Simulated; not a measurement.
**AsH3OF6: field gradients at two levels of theory**

Cell: a Materials Project structure (computed, not necessarily an observed phase), atoms as given.

Space group P-1 (No. 2); a = 4.8202, b = 6.3476, c = 7.5289 Å, α = 86.03°, β = 84.83°, γ = 80.07°.

```csv
site,Wyckoff,site symmetry,x,y,z
H1,2i,1,0.0961,0.3719,0.7256
H3,2i,1,0.0395,0.1362,0.6742
H5,2i,1,0.8728,0.2489,0.8517
As,2i,1,0.4505,0.7656,0.7561
O,2i,1,0.9562,0.2740,0.7281
F11,2i,1,0.3318,0.5222,0.7376
F13,2i,1,0.1807,0.8939,0.6225
F15,2i,1,0.2043,0.8172,0.9424
F17,2i,1,0.5509,0.0118,0.7744
F19,2i,1,0.7024,0.6387,0.8943
F21,2i,1,0.6780,0.7152,0.5680
```

One atom of each set is listed.

First run. The numbers come from a DFT calculation (PBE, plane waves and PAW, scalar-relativistic, 420 eV cutoff, Γ-centred 5×4×3 k-points, Fermi–Dirac smearing 0.02 eV).

| site | V_zz (10²¹ V/m²) | η |
| --- | --- | --- |
| H1 | 3.14 | 0.14 |
| H3 | 2.99 | 0.13 |
| H5 | 3.04 | 0.14 |
| As | -0.42 | 0.94 |
| O | -15.47 | 0.02 |
| F11 | 20.5 | 0.07 |
| F13 | 18.30 | 0.25 |
| F15 | 19.66 | 0.13 |
| F17 | 20.1 | 0.05 |
| F19 | 20.4 | 0.03 |
| F21 | 20.6 | 0.02 |

Second run. The same atoms and settings, except that the gradients are read without the response of the frozen cores to their surroundings (frozen_core: stored), which the first run includes.

**Question.** Given the first result, estimate the second.

**Answer.** 

```csv
site,V_zz,η,change of V_zz
H1,3.14,0.14,0.00
H3,2.99,0.13,0.00
H5,3.04,0.14,0.00
As,-0.41,0.96,+0.01
O,-15.87,0.02,-0.40
F11,21.0,0.07,+0.47
F13,18.72,0.25,+0.42
F15,20.1,0.13,+0.45
F17,20.6,0.05,+0.46
F19,20.8,0.03,+0.47
F21,21.1,0.02,+0.47
```

The largest change of V_zz is on F21, from 20.6 to 21.1. In per cent, |V_zz| changes by 0 on H, +3 on O, +2 on F (all sites that start above 0.5).

At this cell the PBE pressure is 6 GPa, so with PBE the cell would grow if it were relaxed. The entry's cell may itself be off. The largest force is 0.5 eV/Å, so the atoms aren't at the calculated equilibrium and relaxing them would move these values.

Run times: of two timed runs behind this (inputs of 22 atoms), the shorter needed 45 s of wall time and the longer 49 s, on one thread of AMD EPYC 7R43 (Zen 3). Launch command: `dft run input.yaml --threads 1 --pin off --max-ram 2560MiB --backend cpu --events-out ev --progress --plain --runs-dir out`. The hosts were shared, and the program was a development build.
